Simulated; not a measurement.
The system is SiO2.

```
Si O
1.0
     5.06109    0.00000    0.00000
    -2.53054    4.38303    0.00000
     0.00000    0.00000    5.54050
Si O
3 6
Direct
  0.50000 0.00000 0.00000
  0.50000 0.50000 0.33333
  0.00000 0.50000 0.66667
  0.41726 0.20863 0.16667
  0.79137 0.20863 0.83333
  0.20863 0.41726 0.50000
  0.58274 0.79137 0.16667
  0.20863 0.79137 0.83333
  0.79137 0.58274 0.50000
```

The cell comes from a database or a generator and needn't be the stable form of this composition.

Below is the output of the program for this cell. Logs are shortened: lines on timing, memory, paths and dates and some standing lists are left out, and cuts for length are marked.

```text
Warning: RAYON_NUM_THREADS=4 ignored (pool sized by the plan → 4); use --threads N
scf.n_extra_bands = 22 over 24 filled bands (N_el = 48.0): the run solves 46 bands
Engine: dft, x86_64-unknown-linux-gnu
Pseudopotentials: kind: nc
Pseudopotential: Si, nc, valence charge 4, recommended cutoff 489.804952 eV (normal), Si.nc.paw
Pseudopotential: O, nc, valence charge 6, recommended cutoff 1240 eV (normal), O.nc.paw
Functional definition: PBE
  parameter kappa = 0.804
  parameter beta = 0.06672455060314922
  exchange = pbe_x(kappa = kappa, mu = beta*pi^2/3)
  correlation = pbe_c(beta = beta)
Crystal: 9 atoms, lattice volume = 122.904 Å³
Basis set: ecut = 1240 eV, 12217 PW (Γ), exchange–correlation on 120×120×128 points (8 copies of the dense FFT grid, shifted against one another)
Bands: 46, of which v1, the nominal top of the filled ones, is band 24 counted from 1 (23 counted from 0)
Symmetry: 12 space group operations
Space group: P6222 (ITA 180), of the structure as read, at distance tolerance 5.0e-5 Å
k-points: 21 of 180 (time reversal used)
Non-local potential: Si, projectors of the file, l = 0: 2, l = 1: 2, l = 2: 2
Non-local potential: O, projectors of the file, l = 0: 2, l = 1: 2, l = 2: 1
Initial density: superposition of atomic densities (chi_scale 0.1, normalization cell, long waves kept (reshape's long-wave potential 0.02 eV rms))
Initial wavefunctions: pseudopotential atomic-orbital guess
Functional: x = pbe(κ = 0.804, μ = 0.2195149727645171), c = pbe(β = 0.06672455060314922)
SCF iter   1: F=—  HF=-3146.575524 eV  |F-HF|=—  |Δ(HF+E_count)|=         —  Δρ=1.36e-1  dr2=1.94e1  ethr=3.10e-3  ⟨swp⟩=6.9  Hψ=5433  notcnv=0  defer=142
[... 16 lines left out ...]
--- Per-component energies (eV) ---
  E_band       = -243.504577
  E_kinetic    = 2099.466064
  E_local      = -3281.651058  (includes V_loc(G=0)·N_el)
  E_nonlocal   = -451.928739
  E_hartree    = 1162.796518
  E_xc         = -910.897585
  E_vxc        = -934.985336  (∫ρ·V_xc dr)
  E_ewald      = -1758.622841
  E_smearing   = -0.000000  (= −TS)
  E_closure    = 0.000000  (closes the sum)
  Σ components = -3140.837640   (vs F -3140.837640, Δ=0.00e0)
--- Forces (eV/Å), atoms counted from 1 ---
  atom   1  Si    -0.00000000     0.00000000     0.00000000
  atom   2  Si     0.00000000     0.00000000    -0.00000000
  atom   3  Si     0.00000000    -0.00000000     0.00000000
  atom   4  O     -0.20958720    -0.12100522     0.00000000
  atom   5  O      0.20958720    -0.12100522    -0.00000000
  atom   6  O     -0.00000000    -0.24201045    -0.00000000
  atom   7  O      0.20958720     0.12100522     0.00000000
  atom   8  O     -0.20958720     0.12100522    -0.00000000
  atom   9  O      0.00000000     0.24201045    -0.00000000
  max |Σ_I F_I| component: 4.94e-17 eV/Å
--- Stress (GPa, compression-positive) ---
        5.156383      -0.000000       0.000000
       -0.000000       5.156383       0.000000
        0.000000       0.000000       5.116979
  P = ⅓ Tr σ = 5.1432 GPa (51.432 kbar)
--- Band table (eV; the first three rows and the last of 21) ---
  k-point 0: bands = ["-17.5485", "-16.0869", "-16.0869", "-15.4892", "-15.4373", "-15.4373", "-6.7056", "-6.7056", "-3.8766", "-3.6070", "-3.5125", "-3.5125", "-1.0354", "-1.0150", "-1.0150", "-0.7112", "0.1154", "0.1243", "0.1243", "0.8612", "0.8612", "1.3826", "1.3826", "1.6511", "7.5726", "10.8350", "10.8350", "11.0798", "11.0798", "11.9560", "12.9534", "13.9985", "14.9854", "14.9854", "15.4353", "15.4353", "15.6047", "15.7208", "15.7208", "16.8352", "16.8352", "17.1320", "17.1320", "17.5696", "18.7039", "18.7532"]
  k-point 1: bands = ["-17.4763", "-16.5261", "-15.7000", "-15.4840", "-15.4438", "-15.4352", "-7.4229", "-5.8267", "-3.9215", "-3.8154", "-3.7619", "-3.1431", "-1.0858", "-0.9606", "-0.8430", "-0.6023", "-0.0604", "0.0511", "0.1064", "0.3544", "0.9796", "1.2848", "1.6957", "1.7198", "7.9334", "10.6097", "10.6975", "10.9552", "11.5787", "12.2089", "12.7450", "13.8658", "14.4969", "14.8147", "14.8502", "15.1567", "15.3705", "15.5929", "15.8826", "16.4468", "17.0538", "17.2374", "17.3202", "18.2818", "18.6523", "18.9081"]
  k-point 2: bands = ["-17.2659", "-16.9374", "-15.4710", "-15.4659", "-15.4558", "-15.4350", "-7.8322", "-4.9462", "-4.2213", "-3.9918", "-3.9771", "-2.8636", "-0.9803", "-0.8351", "-0.7012", "-0.3573", "-0.3298", "-0.1175", "-0.1146", "0.0262", "0.7294", "1.5252", "1.7968", "1.8492", "8.8467", "9.9333", "10.3895", "11.3062", "12.0417", "12.2252", "12.8802", "13.7307", "13.9219", "14.1384", "14.2737", "14.6067", "15.2553", "15.4602", "15.7780", "16.9021", "16.9998", "17.0255", "17.1004", "19.1703", "19.2585", "19.5141"]
  k-point 20: bands = ["-17.0427", "-16.5022", "-16.2987", "-15.4976", "-15.4716", "-15.4602", "-6.3880", "-5.8520", "-5.0068", "-3.5998", "-3.2878", "-3.2875", "-1.4056", "-1.0533", "-1.0146", "-0.2687", "-0.1828", "-0.1403", "0.6071", "0.8117", "0.8820", "1.0780", "1.1246", "1.3487", "10.4607", "10.9752", "11.5198", "11.5619", "11.9331", "12.0666", "12.2069", "12.7248", "13.1002", "13.1974", "13.6064", "13.9639", "14.9919", "15.3332", "17.1927", "17.2049", "17.4267", "18.1816", "18.3078", "18.4228", "18.9267", "19.5456"]
```

Question: Write the input and the command behind it.

Answer: Band structure with PBE, no spin polarisation. The files as run (others can give the same):

input.yaml
```yaml
crystal:
  lattice:
    - [5.0610887587, 0.0, 0.0]
    - [-2.5305443793, 4.3830314358, 0.0]
    - [0.0, 0.0, 5.54050141]
  atoms:
    - { symbol: Si, position: [0.5, 0.0, 0.0] }
    - { symbol: Si, position: [0.5, 0.5, 0.3333333333] }
    - { symbol: Si, position: [0.0, 0.5, 0.6666666667] }
    - { symbol: O, position: [0.41725657, 0.208628285, 0.1666666667] }
    - { symbol: O, position: [0.791371715, 0.208628285, 0.8333333333] }
    - { symbol: O, position: [0.208628285, 0.41725657, 0.5] }
    - { symbol: O, position: [0.58274343, 0.791371715, 0.1666666667] }
    - { symbol: O, position: [0.208628285, 0.791371715, 0.8333333333] }
    - { symbol: O, position: [0.791371715, 0.58274343, 0.5] }
hamiltonian:
  xc: pbe
  pseudopotentials: { kind: nc }
kpoints:
  mp_grid: { grid: [6, 6, 5] }
  band_path:
    path:
      - [[0.0, 0.0, 0.0], [0.5, 0.0, 0.0], [0.3333333333, 0.3333333333, 0.0], [0.0, 0.0, 0.0], [0.0, 0.0, 0.5], [0.5, 0.0, 0.5], [0.3333333333, 0.3333333333, 0.5], [0.0, 0.0, 0.5]]
      - [[0.5, 0.0, 0.5], [0.5, 0.0, 0.0]]
      - [[0.3333333333, 0.3333333333, 0.0], [0.3333333333, 0.3333333333, 0.5]]
    npoints: 10
scf:
  occupations: { method: fermi_dirac, width: 0.05 }
  n_extra_bands: 22
output:
  forces: true
  stress: true
  eigenvalues: true
  fatbands: false
```

Potentials or basis: NC.
The run is started by
```console
$ dft run input.yaml --threads 4 --pin off --max-ram 11264MiB --backend cpu --events-out ev --progress --plain --runs-dir out
```

Time and hardware: the PBE band structure behind this (9 atoms in its input) took 77 s (wall time) on 4 threads of Intel Xeon at 2.5 GHz (Skylake/Cascade Lake), with a peak memory of 1.7 GiB. The host was shared with other jobs. The program was a development build.
